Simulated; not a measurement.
# GaSe (R3m): further runs

The runs below take GaSe through single point, with PBEsol, PBE.

Program: an electronic-structure code. These are calculated values, not measurements. Logs are shortened: lines on timing, memory, paths and dates and some standing lists are left out, and cuts for length are marked.

### Step 1. Starting point

The structure is trigonal, space group R3m (No. 160). The conventional cell has a = 3.774 Å, b = 3.774 Å, c = 26.114 Å, α = 90.00°, β = 90.00°, γ = 120.00°. Se (site symmetry 3m) has 3 Ga at 2.47 Å as nearest neighbours. Se (site symmetry 3m) has 3 Ga at 2.47 Å as nearest neighbours. Ga (site symmetry 3m) is surrounded by 1 Ga at 2.44 Å and 3 Se at 2.47 Å. Ga (site symmetry 3m) is surrounded by 1 Ga at 2.44 Å and 3 Se at 2.47 Å.

Measurements of this composition are mostly on another form, of space group No. 187.

### Step 2. Single point, PBEsol

input.yaml

```yaml
crystal:
  lattice:
    - [1.8870902652, 1.0895120726, 8.7046986292]
    - [-1.8870902652, 1.0895120726, 8.7046986292]
    - [0.0, -2.1790241452, 8.7046986292]
  atoms:
    - { symbol: Se, position: [0.57597467, 0.57597467, 0.57597467] }
    - { symbol: Se, position: [0.75767237, 0.75767237, 0.75767237] }
    - { symbol: Ga, position: [0.95353952, 0.95353952, 0.95353952] }
    - { symbol: Ga, position: [0.04681344, 0.04681344, 0.04681344] }
hamiltonian:
  xc: pbesol
  pseudopotentials: { kind: paw }
kpoints:
  mp_grid: { grid: [8, 8, 8] }
scf:
  occupations: { method: gaussian, width: 0.1 }
output:
  forces: true
  stress: true
  eigenvalues: true
```

Potentials or basis: built-in PAW.

Started as:

```
$ dft run input.yaml --threads 2 --pin off --max-ram 5632MiB --backend cpu --events-out ev --progress --plain --runs-dir out
```

Standard output:

```text
Warning: RAYON_NUM_THREADS=2 ignored (pool sized by the plan → 2); use --threads N
basis.fft_grid_basis auto: the FFT boxes are laid along the combinations [[1, 0, -1], [0, 1, -1], [0, 0, 1]] of the cell's own vectors, 3.774, 3.774 and 8.973 Å long. The dense box has 27×27×60 points. Along the cell's own vectors, as sized, it would have 60×60×60, 4.94 times as many. Of the 6 symmetry operations that the crystal satisfies within crystal.symmetry.tolerance (time reversal apart; of a slab, those that keep its plane) the dense box along the cell's own vectors carries 6, and the one as laid loses 4 of those. basis.fft_grid_basis: typed keeps the cell's own vectors: state it where this run's energies or levels are differenced outside the engine with another run's, or held beside a run that keeps those vectors.
Engine: dft, aarch64-unknown-linux-gnu
Pseudopotentials: kind: paw
Pseudopotential: Se, paw, valence charge 16, recommended cutoff 420 eV (normal), Se.paw
Pseudopotential: Ga, paw, valence charge 13, recommended cutoff 420 eV (normal), Ga.paw
Functional definition: PBEsol
  exchange = pbesol_x
  correlation = pbesol_c
Crystal: 4 atoms, lattice volume = 107.382 Å³
Basis set: ecut = 420 eV, 2111 PW (Γ), FFT grids on a1−a3, a2−a3, a3, exchange–correlation on 54×54×120 points (8 copies of the dense FFT grid, shifted against one another)
Bands: 35, of which v1, the nominal top of the filled ones, is band 29 counted from 1 (28 counted from 0)
Symmetry: 6 space group operations
Space group: R3m (ITA 160), of the structure as read, at distance tolerance 4.8e-5 Å
k-points: 65 of 512 (time reversal used)
Non-local potential: Se, projectors of the file, l = 0: 2, l = 1: 2, l = 2: 3, l = 3: 1
Non-local potential: Ga, projectors of the file, l = 0: 2, l = 1: 2, l = 2: 3, l = 3: 1
PAW form: soft (Blöchl's): semilocal exchange-correlation on the pseudo side does not see the compensation charge
PAW frozen core: Se, regenerated for the run's functional, and the local potential with it (the file was generated under x = pbe(κ = 0.804, μ = 0.2195149727645171), c = pbe(β = 0.06672455060314922))
PAW frozen core: Ga, regenerated for the run's functional, and the local potential with it (the file was generated under x = pbe(κ = 0.804, μ = 0.2195149727645171), c = pbe(β = 0.06672455060314922))
PAW one-centre angular grid: Se, 590 points (default); XC on 64 Gauss nodes
PAW one-centre angular grid: Ga, 590 points (default); XC on 64 Gauss nodes
Initial density: superposition of atomic densities (neutral atoms: chi_scale 0, normalization atom), corrected by the library's trained network
Initial wavefunctions: pseudopotential atomic-orbital guess
Functional: x = pbesol(κ = 0.804, μ = 0.12345679012345678), c = pbesol(β = 0.046)
SCF iter   1: F=—  HF=-18337.032765 eV  |F-HF|=—  |Δ(HF+E_count)|=         —  Δρ=2.94e-3  dr2=1.27e-2  ethr=1.77e-3  ⟨swp⟩=5.5  Hψ=9011  notcnv=0
preconditioner: auto → Resta (q_TF=auto, 2.462 Å⁻¹)  ε∞=3.3  [insulator: Δε(μ)=1.251 eV  Ē_g=14.501 eV  σ=0.100 eV  W_gap=1.00  n_scr=30 (ndim 8)  ℏωp=22.1 eV  f_vac=0.184  D(μ)=0.00/eV (n_scr^D=0)  ε∞_Penn≈3.3]
SCF iter   2: F=—  HF=-18337.028621 eV  |F-HF|=—  |Δ(HF+E_count)|=   4.14e-3  Δρ=1.29e-3  dr2=1.80e-3  ethr=2.18e-5  ⟨swp⟩=2.7  Hψ=4648  notcnv=0
SCF iter   3: F=—  HF=-18337.028569 eV  |F-HF|=—  |Δ(HF+E_count)|=   5.14e-5  Δρ=5.48e-4  dr2=3.64e-4  ethr=3.10e-6  ⟨swp⟩=2.0  Hψ=2358  notcnv=0
automatic band count: iteration 3 solves 34 bands in place of 35: the levels show a gap, and the empty bands left out lie too high to hold charge; the band table lists the bands solved (type scf.n_extra_bands for more)
SCF iter   4: F=—  HF=-18337.028628 eV  |F-HF|=—  |Δ(HF+E_count)|=   5.88e-5  Δρ=9.51e-5  dr2=1.12e-5  ethr=6.28e-7  ⟨swp⟩=2.0  Hψ=2790  notcnv=0
SCF iter   5: F=—  HF=-18337.028648 eV  |F-HF|=—  |Δ(HF+E_count)|=   1.94e-5  Δρ=2.66e-5  dr2=1.02e-6  ethr=1.93e-8  ⟨swp⟩=2.0  Hψ=4090  notcnv=0
SCF iter   6: F=—  HF=-18337.028648 eV  |F-HF|=—  |Δ(HF+E_count)|=   2.04e-7  Δρ=9.86e-6  dr2=1.21e-7  ethr=1.72e-10  ⟨swp⟩=6.2  Hψ=11168  notcnv=0
SCF iter   7: F=-18337.028648 eV  HF=-18337.028648 eV  |F-HF|=5.77e-8  |Δ(HF+E_count)|=   1.31e-7  Δρ=5.41e-6  dr2=3.11e-8  ethr=1.72e-10  ⟨swp⟩=5.0  Hψ=8915  notcnv=0
SCF 1 converged in 7 iterations: F = -18337.028648 eV  dr2 = 3.11e-8
SCF converged after 7 iterations
Free energy (F): -18337.028648 eV
Harris-Foulkes:  -18337.028648 eV  (|F-HF|=5.77e-8)
Internal energy: -18337.028648 eV  (E = F + TS)
E sigma→0 (E₀):  -18337.028648 eV
Fermi energy:    6.404901 eV
--- Per-component energies (eV) ---
  E_band       = -1001.608005
  E_kinetic    = 467.721249
  E_local      = -10445.193912  (includes V_loc(G=0)·N_el)
  E_nonlocal   = -333.862620
  E_hartree    = 5003.552946
  E_xc         = -343.065357
  E_vxc        = -311.453035  (∫ρ·V_xc dr)
  E_paw        = -7634.077854  (= ΣΔE_a)
  E_vpaw       = -385.919469  (= ΣTr[D̂ρ^β])
  E_aug_tail   = -0.001401  (compensation charges beyond the density's cutoff)
  E_ewald      = -5055.844555
  E_core_change = 3.742857  (= ΣΔE_core)
  E_smearing   = -0.000000  (= −TS)
  E_closure    = -0.000000  (closes the sum)
  Σ components = -18337.028648   (vs F -18337.028648, Δ=0.00e0)
--- Forces (eV/Å), atoms counted from 1 ---
  atom   1  Se     0.00000000    -0.00000000    -0.04445711
  atom   2  Se     0.00000000    -0.00000000     0.05203758
  atom   3  Ga     0.00000000     0.00000000     0.04202823
  atom   4  Ga     0.00000000     0.00000000    -0.04961067
  max |Σ_I F_I| component: 1.97e-6 eV/Å
--- Stress (GPa, compression-positive) ---
       -0.763782       0.000000       0.000000
        0.000000      -0.763782      -0.000000
       -0.000000      -0.000000      -0.115878
  P = ⅓ Tr σ = -0.5478 GPa (-5.478 kbar)
--- Band table (eV; the first three rows and the last of 65) ---
  k-point 0: bands = ["-41.6207", "-41.6207", "-41.6179", "-41.6179", "-41.5756", "-41.5756", "-41.5731", "-41.5731", "-41.5595", "-41.5571", "-9.0015", "-8.8714", "-8.8714", "-8.8095", "-8.8095", "-8.8077", "-8.8077", "-8.6622", "-8.6522", "-8.6522", "-8.0230", "-7.7373", "-0.7923", "2.2601", "4.7526", "4.7526", "4.8629", "4.8629", "4.8667", "7.6276", "8.2298", "10.0800", "10.0800", "11.4617"]
  k-point 1: bands = ["-41.6207", "-41.6206", "-41.6179", "-41.6178", "-41.5756", "-41.5756", "-41.5731", "-41.5731", "-41.5594", "-41.5571", "-9.0038", "-8.9113", "-8.8695", "-8.8574", "-8.8110", "-8.8044", "-8.8023", "-8.6860", "-8.6533", "-8.6059", "-7.8412", "-7.5792", "-0.7063", "2.1179", "3.5899", "4.0109", "4.4982", "4.6360", "5.1200", "8.3771", "8.8248", "9.6816", "10.3646", "11.0751"]
  k-point 2: bands = ["-41.6207", "-41.6203", "-41.6179", "-41.6175", "-41.5757", "-41.5756", "-41.5732", "-41.5731", "-41.5593", "-41.5569", "-9.0290", "-8.9551", "-8.9343", "-8.8672", "-8.8180", "-8.7921", "-8.7870", "-8.6963", "-8.6560", "-8.5666", "-7.3889", "-7.1724", "-0.6385", "1.2254", "2.2582", "3.4763", "3.9897", "4.1704", "5.0919", "7.9716", "8.4697", "10.3657", "10.7313", "10.7520"]
  k-point 64: bands = ["-41.6207", "-41.6207", "-41.6179", "-41.6179", "-41.5756", "-41.5756", "-41.5731", "-41.5731", "-41.5595", "-41.5571", "-9.0013", "-8.8714", "-8.8714", "-8.8094", "-8.8094", "-8.8077", "-8.8077", "-8.6649", "-8.6522", "-8.6522", "-7.9779", "-7.7858", "-0.6526", "1.7879", "4.7303", "4.7303", "4.8871", "4.8871", "5.7771", "7.0323", "8.2210", "10.0622", "10.0622", "11.4896"]
```

Run time: 9.2 s. Hardware: 2 threads of Arm Neoverse V2, shared host; peak memory 0.45 GiB.

What came out:

```
Free energy            : -18337.0286 eV
Pressure               : -0.5 GPa
Largest force          : 0.052 eV/Å
Band gap on the k mesh : 1.26 eV, direct
```

Forces in eV/Å, atoms in the order of the input:
```
Se   0.000  0.000 -0.044
Se   0.000  0.000  0.052
Ga   0.000  0.000  0.042
Ga   0.000  0.000 -0.050
```

Stress tensor (GPa, compression positive):
```
-0.76  0.00  0.00
 0.00 -0.76  0.00
 0.00  0.00 -0.12
```

Levels at points of the mesh, in eV from the valence-band top:
```
              k point  band 27  band 28  band 29  band 30  band 31  band 32
   (0.00, 0.00, 0.00)    -0.91    -0.91    -0.91     1.85     2.45     4.30
  (0.00, 0.00, -0.50)    -2.14    -2.06    -1.74     1.69     2.00     4.04
 (0.00, -0.50, -0.50)    -2.22    -2.09    -1.65     1.67     2.01     3.82
(-0.50, -0.50, -0.50)    -0.89    -0.89     0.00     1.26     2.44     4.29
```

Caveat: the PAW data sets come from PBE, with cores solved anew for the run's functional, which leaves a small shift of forces and pressure.

### Step 3. Single point, PBE

Changes to input.yaml since step 2:

```diff
@@ -11,3 +11,3 @@
 hamiltonian:
-  xc: pbesol
+  xc: pbe
   pseudopotentials: { kind: paw }
@@ -21 +21,5 @@
   eigenvalues: true
+  write_density: true
+  write_potential: true
+  elf: true
+  volumetric_format: npy
```

Potentials or basis: built-in PAW.

Started as:

```
$ dft run input.yaml --threads 2 --pin off --max-ram 5632MiB --backend cpu --events-out ev --progress --plain --runs-dir out
```

It took 14 s on 2 threads of Arm Neoverse V2, shared host; peak memory 0.47 GiB.

It converged, with:

* Free energy: -18506.5520 eV
* Pressure: 1.9 GPa
* Largest force: 0.279 eV/Å
* Band gap on the k mesh: 1.34 eV, direct

Forces in eV/Å, atoms in the order of the input:
```
Se   0.000  0.000 -0.272
Se   0.000  0.000  0.279
Ga   0.000  0.000  0.062
Ga   0.000  0.000 -0.069
```

Levels at points of the mesh, in eV from the valence-band top:
| k point | band 27 | band 28 | band 29 | band 30 | band 31 | band 32 |
| --- | --- | --- | --- | --- | --- | --- |
| (0.00, 0.00, 0.00) | -0.91 | -0.91 | -0.89 | 1.92 | 2.55 | 4.34 |
| (0.00, 0.00, -0.50) | -2.13 | -2.05 | -1.72 | 1.78 | 2.07 | 4.12 |
| (0.00, -0.50, -0.50) | -2.22 | -2.08 | -1.63 | 1.73 | 2.09 | 3.92 |
| (-0.50, -0.50, -0.50) | -0.89 | -0.89 | 0.00 | 1.34 | 2.54 | 4.32 |

A k mesh can miss the band edges. Expect the measured gap to be larger: semilocal functionals such as PBE lack the derivative discontinuity.
